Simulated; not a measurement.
**A sublattice moved along a line in ZnCdS2**

These are results of an electronic-structure code, DFT LDA, scalar-relativistic, plane waves, PAW, not measurements. Cutoff 420 eV, Γ-centred 9×9×4 k-points, Gaussian smearing of 0.05 eV. No spin polarisation. Energies are free energies at this smearing, counted from the undisturbed cell; pressure is positive in compression.

Reference structure (as given, not relaxed at this level; it stands at -5.5 GPa, and it needn't be the usual structure):

```
Zn Cd S
1.0
     4.01080    0.00000    0.00000
    -2.00540    3.47346    0.00000
     0.00000    0.00000    6.63060
Zn Cd S
1 1 2
Direct
  0.00000 0.00000 0.99976
  0.33333 0.66667 0.50562
  0.33333 0.66667 0.89201
  0.00000 0.00000 0.35460
```

Every Cd atom is moved by x along the Cartesian unit vector (0.707, -0.707, 0.000); the cell and all other atoms stay fixed.

```csv
x (Å),ΔE (meV/cell)
-0.5000,927.9
-0.2500,179.1
0.0000,0.0
0.1250,33.5
0.3750,268.2
0.5000,458.5
```

Question: Predict the force along x on the moved atoms (eV/Å) at each point.

Answer:
| x (Å) | force along x on the moved atoms (eV/Å) |
| --- | --- |
| -0.5000 | 4.74 |
| -0.2500 | 1.60 |
| 0.0000 | 0.00 |
| 0.1250 | -0.52 |
| 0.3750 | -1.33 |
| 0.5000 | -1.71 |

Time and hardware: 6 of the runs behind this (LDA single point; inputs of 4 atoms) took 2.5 to 8.7 s of wall time each (median 8.6 s), on one thread (processor not recorded). The program was a development build.
